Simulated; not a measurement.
# SiO2: checking dH/dP = V

These are results of an electronic-structure code, DFT PBE, scalar-relativistic, plane waves, PAW, not measurements. (420 eV cutoff, 4×6×6 k-mesh, Gaussian smearing of 0.02 eV, no spin polarisation)

The relaxed crystal:

```
Si O
1.0
     8.39272    0.00000    0.00000
     0.00000    4.44587    2.52689
     0.00000   -4.44587    2.52689
Si O
4 8
Direct
  0.93737 0.66942 0.33963
  0.43737 0.33963 0.66942
  0.56263 0.66942 0.33963
  0.06263 0.33963 0.66942
  0.00000 0.59753 0.59753
  0.53948 0.03004 0.46544
  0.25000 0.26637 0.58352
  0.46052 0.46544 0.03004
  0.75000 0.58352 0.26637
  0.03948 0.46544 0.03004
  0.50000 0.59753 0.59753
  0.96052 0.03004 0.46544
```

Cell and atoms were relaxed at each target pressure within the start's symmetry (Ama2), at zero temperature; other phases can be more stable under pressure. H = E + PV with P the target; E is the free energy at the smearing used, whose derivative the pressure is, per atom and counted from zero pressure.

```csv
P (GPa),V (Å³/atom),E − E0 (meV),H − H0 (meV)
0,15.714,0.0,0.0
2,14.661,6.2,189.2
5,13.474,31.2,451.7
10,12.216,88.3,850.8
20,10.799,216.2,1564.2
```

Thermodynamics gives dH/dP = V along a relaxed path. Integrate V over P by the trapezoid rule and compare with the computed enthalpies.

With 1 eV/Å³ = 160.22 GPa, each step adds the mean volume times ΔP / 160.22:
```csv
P (GPa),∫V dP (meV),H − H0 (meV),difference (meV)
2,189.6,189.2,0.4
5,453.0,451.7,1.3
10,853.9,850.8,3.1
20,1572.1,1564.2,7.9
```

V(P) curves upward, so the trapezoid rule runs high; integrating a smooth curve through the same points (P as a polynomial of degree 4 in ln V) puts that excess at about 7.1 meV at 20 GPa, against the 7.9 meV found.

At 20 GPa, how much of the enthalpy change is stored energy and how much is the PV term?

E rises by 216 meV/atom and PV is 20 × 10.799 / 160.22 = 1348 meV/atom, so PV makes 86 % of ΔH. So between rival structures at high pressure a small difference in volume can outweigh the difference in energy: 1 % of this volume is worth 13.5 meV/atom at this pressure.

What bulk modulus do the lowest pressures give?

From the pressures that the runs reached, -2.02 GPa (17.091 Å³) and 1.97 GPa (14.661 Å³), B = −ΔP/Δln V = 3.99 / 0.1534 = 26 GPa, a mean over that range. Where layers or molecules are held by dispersion forces, this functional describes the zero-pressure volume and B poorly.

The gap is 5.383 eV at -2.02 GPa and 5.811 eV at 1.97 GPa. What pressure coefficient and volume deformation potential follow?

dE_g/dP = 107.3 meV/GPa, and a_V = dE_g/d ln V = −B dE_g/dP = -2.79 eV. If the edges move to other points of the zone within the range, this is a mean of two slopes. Gaps are Kohn–Sham gaps over the whole zone.

This form isn't the usual stable structure of the compound.

Run times: 12 of the runs behind this (inputs of 12 atoms) needed 42 s to 3.2 min of wall time each (median 81 s), on 2 threads of Arm Neoverse V1 or Arm Neoverse V2. Among them: PBE cell relaxation, 3.2 min. Launch command: `dft run input.yaml --threads 2 --pin off --max-ram 5120MiB --backend cpu --events-out ev --progress --plain --runs-dir out`. The hosts were shared, so the times are rough. The program was a development build.
